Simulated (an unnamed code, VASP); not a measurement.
**Two plane-wave programs on MgZnO2**

Contents of INCAR:

```
SYSTEM = MgZnO2
ALGO     = Fast           ! electronic algorithm
EDIFF    = 1E-6           ! SCF threshold, eV
ENCUT    = 520            ! plane-wave cutoff, eV
ISIF     = 2              ! what is computed and relaxed
ISMEAR   = 0              ! smearing method
LASPH    = .TRUE.         ! aspherical terms in the spheres
LCHARG   = .FALSE.        ! write CHGCAR
LREAL    = .FALSE.        ! projectors in reciprocal space
LWAVE    = .FALSE.        ! write WAVECAR
NBANDS   = 21             ! bands
NELM     = 100            ! most SCF steps
PREC     = Accurate       ! precision mode
SIGMA    = 0.01           ! smearing width, eV
```

Contents of KPOINTS:

```
k-points
0
G
  7 7 7
  0 0 0
```

The input POSCAR:

```
MgZnO2
1.0
    1.5218100000      0.8786200000      4.9464700000
   -1.5218100000      0.8786200000      4.9464700000
    0.0000000000     -1.7572400000      4.9464700000
Mg Zn O
1 1 2
Direct
    0.0000000000      0.0000000000      0.0000000000
    0.5000000000      0.5000000000      0.5000000000
    0.2529100000      0.2529100000      0.2529100000
    0.7470900000      0.7470900000      0.7470900000
```

Input for the unnamed code:

```yaml
crystal:
  lattice:
    - [1.52181, 0.87862, 4.94647]
    - [-1.52181, 0.87862, 4.94647]
    - [0.0, -1.75724, 4.94647]
  atoms:
    - { symbol: Mg, position: [0.0, 0.0, 0.0] }
    - { symbol: Zn, position: [0.5, 0.5, 0.5] }
    - { symbol: O, position: [0.25291, 0.25291, 0.25291] }
    - { symbol: O, position: [0.74709, 0.74709, 0.74709] }
basis:
  ecutwfc: 450.0
kpoints:
  mp_grid:
    grid: [7, 7, 7]
hamiltonian:
  xc: lda
scf:
  occupations:
    method: fixed
output:
  band_densities:
    - { bands: [v1, v1] }
    - { bands: [c1, c1] }
```

The cell comes from a database or a generator and needn't be the stable form of this composition.

Alike in both runs: task single point; functional LDA; k mesh 7 × 7 × 7; no spin polarisation.

```csv
,VASP,unnamed code
version,VASP 6.6.1,unnamed code
potentials or method,"VASP PAW LDA potentials, release 64 (Mg, Zn, O)","plane waves, PAW"
plane-wave cutoff (eV),520,450
occupations,"gaussian, width 0.01 eV",fixed
valence electrons in the cell,26,34
```

```tsv
	VASP	unnamed code	unnamed code less VASP
gap on the k mesh at the Fermi level (eV)	2.35	2.35	+0.002
```

The two sets of potentials don't hold the same shells in valence.

Caveats: an odd mesh through Γ misses points on the zone boundary, where band edges often lie. As with any semilocal functional, this LDA gap is likely too small.
